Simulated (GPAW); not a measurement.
# BaZrO3 (Pm-3m) in GPAW: further runs, part 2 of 3

GPAW 26.7.0.

### Step 3. Equation of state, r2SCAN

Input file run.py:

```python
from ase import Atoms
from ase.eos import EquationOfState
from ase.io import Trajectory
from ase.units import GPa
from gpaw import GPAW, PW

atoms = Atoms(['Ba', 'Zr', 'O', 'O', 'O'],
              cell=[[4.19134, 0.0, 0.0],
                    [0.0, 4.19134, 0.0],
                    [0.0, 0.0, 4.19134]],
              scaled_positions=[[0.0, 0.0, 0.0],
                                [0.5, 0.5, 0.5],
                                [0.5, 0.5, 0.0],
                                [0.5, 0.0, 0.5],
                                [0.0, 0.5, 0.5]],
              pbc=True)

traj = Trajectory('eos.traj', 'w')
volumes, energies = [], []
for x in [0.94, 0.96, 0.98, 1.0, 1.02, 1.04, 1.06]:
    a = atoms.copy()
    a.set_cell(atoms.cell * x**(1 / 3), scale_atoms=True)
    calc = GPAW(mode=PW(800),
                xc='MGGA_X_R2SCAN+MGGA_C_R2SCAN',
                kpts={'size': (6, 6, 6), 'gamma': True},
                occupations={'name': 'fermi-dirac', 'width': 0.05},
                nbands=36,
                convergence={'density': 1e-05, 'energy': 1e-05},
                maxiter=150,
                txt=f'eos-{x:.2f}.txt')
    a.calc = calc
    energies.append(a.get_potential_energy(force_consistent=True))
    volumes.append(a.get_volume())
    p = -a.get_stress()[:3].mean() / GPa
    calc.write(f'eos-{x:.2f}.gpw')
    traj.write(a)
    print(f'{x:.2f} {volumes[-1]:10.4f} A^3 {energies[-1]:14.6f} eV {p:9.3f} GPa', flush=True)

v0, e0, B = EquationOfState(volumes, energies, eos='birchmurnaghan').fit()
print(f'V0 = {v0:.4f} A^3, E0 = {e0:.6f} eV, B0 = {B / GPa:.2f} GPa')
```

Potentials or basis: GPAW PAW data sets (gpaw-data 1.2.1), pw.

The run is started by

```
OMP_NUM_THREADS=1 python run.py
```

Output:

```text
__  _  _
 | _ |_)|_||  |
 |__||  | ||/\| - 26.7.0

Input parameters:
  mode=PW(ecut=800.0),
  convergence={'density': 1e-05, 'energy': 1e-05},
  kpts=MonkhorstPack(size=(6, 6, 6), gamma=True),
  maxiter=150,
  nbands=36,
  occupations=Occupations(name='fermi-dirac', width=0.05),
  xc=XC(name='MGGA_X_R2SCAN+MGGA_C_R2SCAN')

Diagonalizing LCAO Hamiltonian
Converting LCAO to pw mode
    .---------.
   /|         |
  / |         |
 *  |         |
 | O|   Zr    |
 |  .-O-------.
 | /    O    /
 |/         /
 Ba--------*

Atoms  # Å, Bohr magnetons
|   | symbol |        x |        y |        z |    initial magnetic moments |
|---|--------|----------|----------|----------|-----------------------------|
| 0 |     Ba | 0.000000 | 0.000000 | 0.000000 | ( 0.0000,  0.0000,  0.0000) |
| 1 |     Zr | 2.052889 | 2.052889 | 2.052889 | ( 0.0000,  0.0000,  0.0000) |
| 2 |      O | 2.052889 | 2.052889 | 0.000000 | ( 0.0000,  0.0000,  0.0000) |
| 3 |      O | 2.052889 | 0.000000 | 2.052889 | ( 0.0000,  0.0000,  0.0000) |
| 4 |      O | 0.000000 | 2.052889 | 2.052889 | ( 0.0000,  0.0000,  0.0000) |

Unit cell  # Å
| periodic |        x |        y |        z |  lengths |    angles |
|----------|----------|----------|----------|----------|-----------|
|      yes | 4.105778 | 0.000000 | 0.000000 | 4.105778 | 90.000000 |
|      yes | 0.000000 | 4.105778 | 0.000000 | 4.105778 | 90.000000 |
|      yes | 0.000000 | 0.000000 | 4.105778 | 4.105778 | 90.000000 |

Number of symmetries: 48
Symmetry operations  # r_c * U_cc + t_c -> r_c
|    | kind |            matrix            |
|----|------|------------------------------|
|  0 |  E   |  1, 0, 0,  0, 1, 0,  0, 0, 1 |
|  1 |  σ   |  1, 0, 0,  0, 1, 0,  0, 0,-1 |
|  2 |  σ   |  1, 0, 0,  0, 0, 1,  0, 1, 0 |
|  3 |  C4  |  1, 0, 0,  0, 0, 1,  0,-1, 0 |
|  4 |  C4  |  1, 0, 0,  0, 0,-1,  0, 1, 0 |
|  5 |  σ   |  1, 0, 0,  0, 0,-1,  0,-1, 0 |
|  6 |  σ   |  1, 0, 0,  0,-1, 0,  0, 0, 1 |
|  7 |  C2  |  1, 0, 0,  0,-1, 0,  0, 0,-1 |
|  8 |  σ   |  0, 1, 0,  1, 0, 0,  0, 0, 1 |
|  9 |  C2  |  0, 1, 0,  1, 0, 0,  0, 0,-1 |
| 10 |  C3  |  0, 1, 0,  0, 0, 1,  1, 0, 0 |
| 11 |  S6  |  0, 1, 0,  0, 0, 1, -1, 0, 0 |
| 12 |  S6  |  0, 1, 0,  0, 0,-1,  1, 0, 0 |
| 13 |  C3  |  0, 1, 0,  0, 0,-1, -1, 0, 0 |
| 14 |  C4  |  0, 1, 0, -1, 0, 0,  0, 0, 1 |
| 15 |  S4  |  0, 1, 0, -1, 0, 0,  0, 0,-1 |
| 16 |  C3  |  0, 0, 1,  1, 0, 0,  0, 1, 0 |
| 17 |  S6  |  0, 0, 1,  1, 0, 0,  0,-1, 0 |
| 18 |  σ   |  0, 0, 1,  0, 1, 0,  1, 0, 0 |
| 19 |  C4  |  0, 0, 1,  0, 1, 0, -1, 0, 0 |
| 20 |  C2  |  0, 0, 1,  0,-1, 0,  1, 0, 0 |
| 21 |  S4  |  0, 0, 1,  0,-1, 0, -1, 0, 0 |
| 22 |  S6  |  0, 0, 1, -1, 0, 0,  0, 1, 0 |
| 23 |  C3  |  0, 0, 1, -1, 0, 0,  0,-1, 0 |
| 24 |  S6  |  0, 0,-1,  1, 0, 0,  0, 1, 0 |
| 25 |  C3  |  0, 0,-1,  1, 0, 0,  0,-1, 0 |
| 26 |  C4  |  0, 0,-1,  0, 1, 0,  1, 0, 0 |
| 27 |  σ   |  0, 0,-1,  0, 1, 0, -1, 0, 0 |
| 28 |  S4  |  0, 0,-1,  0,-1, 0,  1, 0, 0 |
| 29 |  C2  |  0, 0,-1,  0,-1, 0, -1, 0, 0 |
| 30 |  C3  |  0, 0,-1, -1, 0, 0,  0, 1, 0 |
| 31 |  S6  |  0, 0,-1, -1, 0, 0,  0,-1, 0 |
| 32 |  C4  |  0,-1, 0,  1, 0, 0,  0, 0, 1 |
| 33 |  S4  |  0,-1, 0,  1, 0, 0,  0, 0,-1 |
| 34 |  S6  |  0,-1, 0,  0, 0, 1,  1, 0, 0 |
| 35 |  C3  |  0,-1, 0,  0, 0, 1, -1, 0, 0 |
| 36 |  C3  |  0,-1, 0,  0, 0,-1,  1, 0, 0 |
| 37 |  S6  |  0,-1, 0,  0, 0,-1, -1, 0, 0 |
| 38 |  σ   |  0,-1, 0, -1, 0, 0,  0, 0, 1 |
| 39 |  C2  |  0,-1, 0, -1, 0, 0,  0, 0,-1 |
| 40 |  σ   | -1, 0, 0,  0, 1, 0,  0, 0, 1 |
| 41 |  C2  | -1, 0, 0,  0, 1, 0,  0, 0,-1 |
| 42 |  C2  | -1, 0, 0,  0, 0, 1,  0, 1, 0 |
| 43 |  S4  | -1, 0, 0,  0, 0, 1,  0,-1, 0 |
| 44 |  S4  | -1, 0, 0,  0, 0,-1,  0, 1, 0 |
| 45 |  C2  | -1, 0, 0,  0, 0,-1,  0,-1, 0 |
| 46 |  C2  | -1, 0, 0,  0,-1, 0,  0, 0, 1 |
| 47 |  i   | -1, 0, 0,  0,-1, 0,  0, 0,-1 |

BZ-sampling:
  Number of BZ points: 216
  Number of IBZ points: 20

  Monkhorst-Pack size: [6, 6, 6]
  Monkhorst-Pack shift: [0.08333333333333333, 0.08333333333333333, 0.08333333333333333]

K-points  # in reciprocal-cell coordinates
|     |                                coordinates |     weight |
|-----|--------------------------------------------|------------|
|   0 | (  0.00000000,   0.00000000,   0.00000000) | 0.00462963 |
|   1 | (  0.16666667,   0.00000000,   0.00000000) | 0.02777778 |
|   2 | (  0.16666667,   0.16666667,   0.00000000) | 0.05555556 |
|   3 | (  0.16666667,   0.16666667,   0.16666667) | 0.03703704 |
|   4 | (  0.33333333,   0.00000000,   0.00000000) | 0.02777778 |
|   5 | (  0.33333333,   0.16666667,   0.00000000) | 0.11111111 |
|   6 | (  0.33333333,   0.16666667,   0.16666667) | 0.11111111 |
|   7 | (  0.33333333,   0.33333333,   0.00000000) | 0.05555556 |
|   8 | (  0.33333333,   0.33333333,   0.16666667) | 0.11111111 |
|   9 | (  0.33333333,   0.33333333,   0.33333333) | 0.03703704 |
| ... |                                            |            |
|  19 | (  0.50000000,   0.50000000,   0.50000000) | 0.00462963 |

Plane wave coefficients: 3596
Cutoff: 800.0 eV

Spin-components: 1 (collinear spins)
Bands:           36
Projectors:      27
Spin-degeneracy: 2
Datatype:        complex128

Parallelization:
  kpt:    1
  domain: 1
  band:   1

Density:
  Valence electrons: 40.0
  Components: 1
  Grid points: [27 27 27]
  Charge: 0.0  # |e|

Potential:
  Grid points: [27 27 27]

species:
  Ba:
    name:    Barium
    Z:       56.0
    valence: 10
    core:    46
    charge:  0.0  # [|e|]
    compensation charges:
      type: gauss
      rc: 0.37  # [Å]
      lmax: 2
    cutoffs:
      filter: 2.06  # [Å]
      core: 2.33  # [Å]
    projectors
    | kind |    occ | energy [eV] | rcut [Å] |
    |------|--------|-------------|----------|
    |   5s |  2.000 |     -33.644 |    1.164 |
    |   6s |  2.000 |      -3.229 |    1.164 |
    |   5p |  6.000 |     -18.744 |    1.164 |
    |    p |        |       0.000 |    1.164 |
    |    d |        |       0.000 |    1.164 |
    |    d |        |      27.211 |    1.164 |

    Using partial waves for Ba as LCAO basis

  Zr:
    name:    Zirconium
    Z:       40.0
    valence: 12
    core:    28
    charge:  0.0  # [|e|]
    compensation charges:
      type: gauss
      rc: 0.40  # [Å]
      lmax: 2
    cutoffs:
      filter: 2.39  # [Å]
      core: 1.59  # [Å]
    projectors
    | kind |    occ | energy [eV] | rcut [Å] |
    |------|--------|-------------|----------|
    |   4s |  2.000 |     -54.478 |    1.323 |
    |   5s |  2.000 |      -4.438 |    1.323 |
    |   4p |  6.000 |     -32.467 |    1.334 |
    |   5p |  0.000 |      -1.470 |    1.334 |
    |   4d |  2.000 |      -3.600 |    1.244 |
    |    d |        |      23.611 |    1.244 |

    Using partial waves for Zr as LCAO basis

  O:
    name:    Oxygen
    Z:       8.0
    valence: 6
    core:    2
    charge:  0.0  # [|e|]
    compensation charges:
      type: gauss
      rc: 0.21  # [Å]
      lmax: 2
    cutoffs:
      filter: 1.17  # [Å]
      core: 0.83  # [Å]
    projectors
    | kind |    occ | energy [eV] | rcut [Å] |
    |------|--------|-------------|----------|
    |   2s |  2.000 |     -23.961 |    0.688 |
    |   2p |  4.000 |      -9.029 |    0.598 |
    |    s |        |       3.251 |    0.688 |
    |    p |        |      18.182 |    0.598 |
    |    d |        |       0.000 |    0.619 |

    Using partial waves for O as LCAO basis

Reference energy: -325293.970650  # eV

eigensolver:
  PPCG
  Converge bands: occupied
  niter=2

density mixing:
  MSR1-Mixer
  Pratt-step length: 0.05
  Maximum mixing coefficient: 0.75
  Old densities: 10
  SVD Regularization: 0.005
  Good broyden scale: 1.0
  Trust region scale: 1.0
  Backstep threshold: 4.0
  History deletion threshold: 6.0
  Fourier metric: weight=20.0, sigma=0.015

occupation numbers:
  Fermi-Dirac:
    width: 0.0500  # eV

poisson solver:
  ecut: 6400.0  # eV

xc functional:
  name: MGGA_X_R2SCAN+MGGA_C_R2SCAN with 2 nearest neighbor stencil

convergence criteria:
[... 6 lines left out ...]
|iter     | |      energy | eigst |  dens |
|---------|-|-------------|-------|-------|
|iter:   1| |  -92.275301 | +0.34 |       |
|iter:   2| |  -75.529925 | -1.21 | -0.87 |
|iter:   3| |  -73.059020 | -0.36 | -0.91 |
|iter:   4| |  -72.204655 | -1.09 | -1.23 |
|iter:   5| |  -72.207440 | -2.63 | -1.71 |
|iter:   6| |  -72.209491 | -3.98 | -2.37 |
|iter:   7| |  -72.209727 | -4.68 | -2.85 |
|iter:   8| |  -72.209735c| -6.04 | -3.67 |
|iter:   9| |  -72.209735c| -7.06 | -4.22 |
|iter:  10| |  -72.209735c| -8.09c| -5.10c|

Converged in 10 steps
Energy contributions relative to reference atoms: (reference = -325293.970650)

Energy contributions:
  Kinetic:          44.610885
  Coulomb:         -42.836565
  Zero:             -0.011923
  External:          0.000000
  Xc:              -73.972133
  Entropy:          -0.000000
  Spinorbit:         0.000000
  ----------------------------
  Free energy:     -72.209735
  Extrapolated:    -72.209735

dipole moment: (-36.283812, -36.283812, -36.283812)  # |e|*Ang

Fermi level: 9.716
Eigenvalues  # (at kpt = [0.000, 0.000, 0.000])
| band index |      eig [eV] | occ [0-2] |
|------------|---------------|-----------|
|          0 |       -40.493 |     2.000 |
|        ... |               |           |
|         12 |         6.228 |     2.000 |
|         13 |         6.228 |     2.000 |
|         14 |         6.472 |     2.000 |
|         15 |         6.472 |     2.000 |
|         16 |         6.472 |     2.000 |
|         17 |         7.431 |     2.000 |
[... 8 lines left out ...]
|         26 |        16.205 |     0.000 |
|         27 |        16.205 |     0.000 |
|        ... |               |           |
|         35 |        26.867 |     0.000 |

Gap: 3.884 eV
Transition (v -> c):
  (s=0, k=19, n=19, [0.50, 0.50, 0.50]) -> (s=0, k=0, n=20, [0.00, 0.00, 0.00])
Direct/indirect transitions are different
Direct gap: 4.034 eV
Transition at: (s=0, k=0, n=19, [0.00, 0.00, 0.00])

Stress tensor  # eV/Ang^3
|         x |         y |         z |
|-----------|-----------|-----------|
| -0.083209 | -0.000000 |  0.000000 |
| -0.000000 | -0.083209 |  0.000000 |
|  0.000000 |  0.000000 | -0.083209 |

# Writing to eos-0.94.gpw (mode='')
```

Wall time 14 min (1 thread of Arm Neoverse V2, shared host); peak memory 1.4 GiB.

What came out:

```yaml
Equilibrium_volume: "14.86 Å³/atom (rough: see the caveat)"
Bulk_modulus: 161 GPa (rough)
```

Energy against volume, from the lowest point:
```csv
volume (Å³/atom),energy (meV/atom)
13.843,39.51
14.137,18.89
14.432,6.03
14.726,0.00
15.021,0.15
15.315,5.87
15.610,16.62
```

Caveat: the PAW data sets were made with another functional, which shifts forces and pressure a little. Spin-orbit coupling is left out, which matters for the levels of Ba.

(Continued in part 3 of 3.)
